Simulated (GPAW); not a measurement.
Crystal: ScS.

```
Sc S
1.0
     0.00000    2.58300    2.58300
     2.58300    0.00000    2.58300
     2.58300    2.58300    0.00000
Sc S
1 1
Cartesian
  2.5830 2.5830 2.5830
  0.0000 0.0000 0.0000
```

Program: GPAW 26.7.0. Alike in all runs: no spin polarisation; cell as given; k mesh 9 × 9 × 9; cutoff (eV) 600.

Problem. Order these runs on this cell by their pressure, lowest first.
A. level BLYP; potentials or basis PAW data sets generated in the run's folder for this functional, pw; smearing fermi-dirac 0.05 eV; eigensolver davidson; band path GXWKGLUWLK,UX; band points 100
B. level revPBE; potentials or basis the program's PAW data sets (release 1.2.1) made for this functional, pw; smearing fermi-dirac 0.05 eV; band path GXWKGLUWLK,UX; band points 60
C. level PBE; potentials or basis GPAW PAW data sets (gpaw-data 1.2.1), pw; smearing gaussian 0.1 eV
D. level LDA; potentials or basis the program's PAW data sets (release 1.2.1) made for this functional, pw; smearing gaussian 0.02 eV

Solution. D (-4.5 GPa), C (2.8 GPa), B (5.0 GPa), A (7.8 GPa).

Wall times with 2 atoms in the input: LDA single point, 16 s; PBE single point, 17 s; revPBE band structure, 43 s; BLYP band structure, 91 s. They ran on one thread of Arm Neoverse V1. This isn't a like-for-like benchmark. The hosts were shared with other jobs.
